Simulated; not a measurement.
# AlAs under uniaxial strain: field gradients at the nuclei

Cell: a structure deposited in the COD, whose atoms a relaxation with PBE at fixed cell left in place.

```
Al As
1.0
     0.00000    2.83040    2.83040
     2.83040    0.00000    2.83040
     2.83040    2.83040    0.00000
Al As
1 1
Cartesian
  0.0000 0.0000 0.0000
  1.4152 1.4152 1.4152
```

Sites (sets of like atoms) are named by element and the number of their first atom in this list.

All values are calculated (DFT, PBE, plane waves and PAW, scalar-relativistic, 420 eV cutoff, Γ-centred 13×13×13 k-points, Fermi–Dirac smearing 0.02 eV), not measured.

The cell is stretched along z (the third Cartesian axis of the run's cell), x and y held, and the ions relax again each time.

| strain along z (%) | Al: V along z (10²¹ V/m²) | As: V along z (10²¹ V/m²) |
| --- | --- | --- |
| -3 | ? | ? |
| -2 | 0.16 | -0.52 |
| -1 | 0.08 | -0.26 |
| 0 | 0.00 | 0.00 |
| +1 | -0.08 | 0.27 |
| +2 | -0.15 | 0.55 |
| +3 | -0.23 | 0.83 |

(1) Estimate the row at -3 % from the others.

Answers

(1) Al: 0.25; As: -0.77. Worked for Al: a straight line through the other 6 rows has a slope of -0.078 × 10²¹ V/m² per per cent of strain and gives 0.24 at -3 %, against 0.25 from the run, so the response is nearly linear here. For ²⁷Al that is −0.28 MHz of C_Q per per cent. Worked for As: a straight line through the other 6 rows has a slope of 0.270 × 10²¹ V/m² per per cent of strain and gives -0.80 at -3 %, against -0.77 from the run, so the response is nearly linear here. For 75As that is 2.0 MHz of C_Q per per cent. Without strain Al and As sit on a cubic site without a gradient, so the whole gradient comes from the strain.

Timing: 7 timed runs behind this (inputs of 2 atoms) took 4.9 to 11 s of wall time each (median 7.7 s), on one thread of Intel Xeon 6975P-C (Granite Rapids). Launch command: `dft run input.yaml --threads 1 --pin off --max-ram 3072MiB --backend cpu --events-out ev --progress --plain --runs-dir out`. The hosts were shared with other jobs. The program was a development build.
